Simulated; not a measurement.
## Calculated gradients around a point defect for In2O3 with Ba replacing In

Defect: Ba replacing In, cell charge -1, 40 atoms; a supercell of In2O3 (corundum type, R-3c) built from a COD entry, with the ions relaxed around the defect (PBE).

```cif
data_BaIn15O24
_symmetry_space_group_name_H-M 'R3:H'
_symmetry_Int_Tables_number 146
_cell_length_a 10.9740
_cell_length_b 10.9740
_cell_length_c 14.5100
_cell_angle_alpha 90.000
_cell_angle_beta 90.000
_cell_angle_gamma 120.000
loop_
_atom_site_label
_atom_site_type_symbol
_atom_site_symmetry_multiplicity
_atom_site_Wyckoff_symbol
_atom_site_fract_x
_atom_site_fract_y
_atom_site_fract_z
Ba Ba 3 a 0.0000 0.0000 0.3923
In2 In 9 b 0.1699 0.8329 0.6919
In5 In 3 a 0.0000 0.0000 0.1520
In6 In 9 b 0.1702 0.8276 0.4759
In9 In 3 a 0.0000 0.0000 0.6444
In10 In 9 b 0.8324 0.1680 0.3079
In13 In 3 a 0.0000 0.0000 0.8606
In14 In 9 b 0.8347 0.1721 0.5233
O17 O 9 b 0.8199 0.9829 0.5769
O18 O 9 b 0.3143 0.4812 0.5825
O19 O 9 b 0.1559 0.1541 0.2476
O20 O 9 b 0.3127 0.9768 0.5841
O29 O 9 b 0.2226 0.0171 0.4155
O30 O 9 b 0.6832 0.5071 0.4139
O31 O 9 b 0.8513 0.8595 0.7510
O32 O 9 b 0.6856 0.0156 0.4131
```

One atom of each set is listed; the run and its k-mesh use a cell of 40 atoms with edges of 7.97, 7.97, 7.97 Å.

The numbers come from a DFT calculation (PBE, plane waves and PAW, scalar-relativistic, 420 eV cutoff, Γ-centred 3×3×3 k-points, Fermi–Dirac smearing 0.01 eV, cell charge -1).

Conventions: |V_zz| ≥ |V_yy| ≥ |V_xx|, η = (V_xx − V_yy)/V_zz, C_Q = eQV_zz/h.

Moments used: Q(137Ba) = 236.0 mb; Q(17O) = -25.58 mb; Q(115In) = 772.0 mb.

The last gradient column comes from a run on the pure host: its own cell of 10 atoms at the same lattice, PBE, 6×6×6 k-points, ions relaxed with PBE. Small differences can come from the two k-meshes. Its pressure is 8 GPa.

(1) What gradients do the nuclei at and around the defect feel?

Results:

(1) The run is not spin-polarised.

```json
{"site": "Ba", "atoms alike": "1", "distance (Å)": "0.00", "V_zz (10²¹ V/m²)": "16.83", "η": "0.00", "C_Q (MHz)": "96.1", "V_zz (η) in the pure host": "In 4.81 (0.00)"}
{"site": "O29", "atoms alike": "3", "distance (Å)": "2.38", "V_zz (10²¹ V/m²)": "-8.17", "η": "0.64", "C_Q (MHz)": "5.05", "V_zz (η) in the pure host": "-4.41 (0.56)"}
{"site": "O19", "atoms alike": "3", "distance (Å)": "2.70", "V_zz (10²¹ V/m²)": "-7.07", "η": "0.66", "C_Q (MHz)": "4.37", "V_zz (η) in the pure host": "-4.41 (0.56)"}
{"site": "O17", "atoms alike": "3", "distance (Å)": "3.28", "V_zz (10²¹ V/m²)": "-4.04", "η": "0.65", "C_Q (MHz)": "2.50", "V_zz (η) in the pure host": "-4.41 (0.56)"}
{"site": "In10", "atoms alike": "3", "distance (Å)": "3.42", "V_zz (10²¹ V/m²)": "5.05", "η": "0.70", "C_Q (MHz)": "94.3", "V_zz (η) in the pure host": "4.81 (0.00)"}
{"site": "In6", "atoms alike": "3", "distance (Å)": "3.47", "V_zz (10²¹ V/m²)": "-6.58", "η": "0.84", "C_Q (MHz)": "-123", "V_zz (η) in the pure host": "4.81 (0.00)"}
{"site": "In5", "atoms alike": "1", "distance (Å)": "3.49", "V_zz (10²¹ V/m²)": "1.46", "η": "0.00", "C_Q (MHz)": "27.3", "V_zz (η) in the pure host": "4.81 (0.00)"}
{"site": "O32", "atoms alike": "3", "distance (Å)": "3.55", "V_zz (10²¹ V/m²)": "-5.27", "η": "0.46", "C_Q (MHz)": "3.26", "V_zz (η) in the pure host": "-4.41 (0.56)"}
{"site": "In9", "atoms alike": "1", "distance (Å)": "3.66", "V_zz (10²¹ V/m²)": "0.75", "η": "0.00", "C_Q (MHz)": "14.0", "V_zz (η) in the pure host": "4.81 (0.00)"}
{"site": "In14", "atoms alike": "3", "distance (Å)": "3.73", "V_zz (10²¹ V/m²)": "-9.71", "η": "0.49", "C_Q (MHz)": "-181", "V_zz (η) in the pure host": "4.81 (0.00)"}
{"site": "O18", "atoms alike": "3", "distance (Å)": "5.31", "V_zz (10²¹ V/m²)": "-4.47", "η": "0.52", "C_Q (MHz)": "2.77", "V_zz (η) in the pure host": "-4.41 (0.56)"}
{"site": "In13", "atoms alike": "1", "distance (Å)": "6.63", "V_zz (10²¹ V/m²)": "5.77", "η": "0.00", "C_Q (MHz)": "108", "V_zz (η) in the pure host": "4.81 (0.00)"}
```

The nearest sites are listed, then the nearest (where missing) and the farthest of each element, and those where the tensor moves most: 12 of 16 sites, with |V_zz| up to 6.62 on the others.

Against the pure host, among the host's own atoms, the gradient tensor moves most on O29 at 2.38 Å, by 9.54 along its most changed direction (V_zz from -4.41 to -8.17, now along another axis); on In13, the farthest listed (6.63 Å), it moves by 0.96. On O29, In6 and In14 the largest value lies along another axis than in the host, so the two V_zz can't be compared directly.

The impurity has 6 O at 2.38–2.70 Å. It stands 0.5 Å off the host's site.

The defect repeats with the cell of 40 atoms, so it feels its images. O18 and In13 lie about as near to a second image as to the first, so V_zz and η there (zeros too) aren't those beside a lone defect. The relaxation keeps the site symmetry 3 of the start, so the impurity can move only along its axis; a start off the site could end lower. A uniform background compensates the cell's charge. Without spin–orbit coupling (the program notes it for Ba and In) the gradients can shift by some per cent, and by up to a factor of two as the program warns. The cell keeps the host's lattice, and with the defect in it the PBE pressure is 12 GPa (in a charged cell this depends on the convention for the mean potential).

Of two timed runs behind this (inputs of 10 to 40 atoms), the shorter took 72 s of wall time and the longer 4.5 min, on one thread of Arm Neoverse N1 or Intel Xeon 6975P-C (Granite Rapids). Launch command: `dft run input.yaml --threads 1 --pin off --max-ram 3072MiB --backend cpu --events-out ev --progress --plain --runs-dir out`. The machines were shared, so the times are rough. The program was a development build.
